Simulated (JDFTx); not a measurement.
Runs of JDFTx 1.7.0 (patched build) on CaF2 (Fluorite). The structure is cubic, space group Fm-3m (No. 225). Conventional cell: a = 5.462 Å, b = 5.462 Å, c = 5.462 Å, α = 90.00°, β = 90.00°, γ = 90.00°. Ca (site symmetry m-3m) has 8 F at 2.37 Å as nearest neighbours. F (site symmetry -43m) has 4 Ca at 2.37 Å as nearest neighbours. 

| task | level | cell | further solve for the empty bands | gap on the mesh (eV) | pressure (GPa) | relaxed volume (Å³/atom) |
| --- | --- | --- | --- | --- | --- | --- |
| relaxation of cell and atoms | PBE+D3(BJ) | relaxed | no | 7.33 | 0.0 | (a) |
| single point | PBE | as given | yes | 7.33 | 1.8 | - |
| single point | PBE | atoms moved at random, drawn with an rms of 0.05 Å | yes | 7.30 | 2.2 | - |
| relaxation of cell and atoms | RPBE | relaxed | no | 7.27 | 0.0 | 14.61 |

Alike in all rows: potentials or basis PseudoDojo-SR-PBE-0.5-standard; no spin polarisation; k mesh 8 × 8 × 8; cutoff (eV) 1143; smearing fermi-dirac 0.05 eV.

Problem. Fill in the values left out.

Solution. (a) 13.58.

Caveats: the empty levels aren't tightly converged (some runs); the plane waves are those of the starting cell, so after so large a change of volume the result is rough (some runs); the potentials were made for another functional, which shifts forces and pressure (some runs).

A k mesh can miss the band edges.

Wall times with 3 atoms in the input: PBE+D3(BJ) cell relaxation, 3.9 min on one thread of Arm Neoverse V1; RPBE cell relaxation, 7.7 min on one thread of Arm Neoverse V1; PBE single point (2 runs), 2.3 to 18 min each on one thread of Arm Neoverse V2. Launch command: `jdftx -c 1 -i CaF2.in -o CaF2.out`. Each time covers all that its run computed. The hosts were shared with other jobs, which can slow a run.
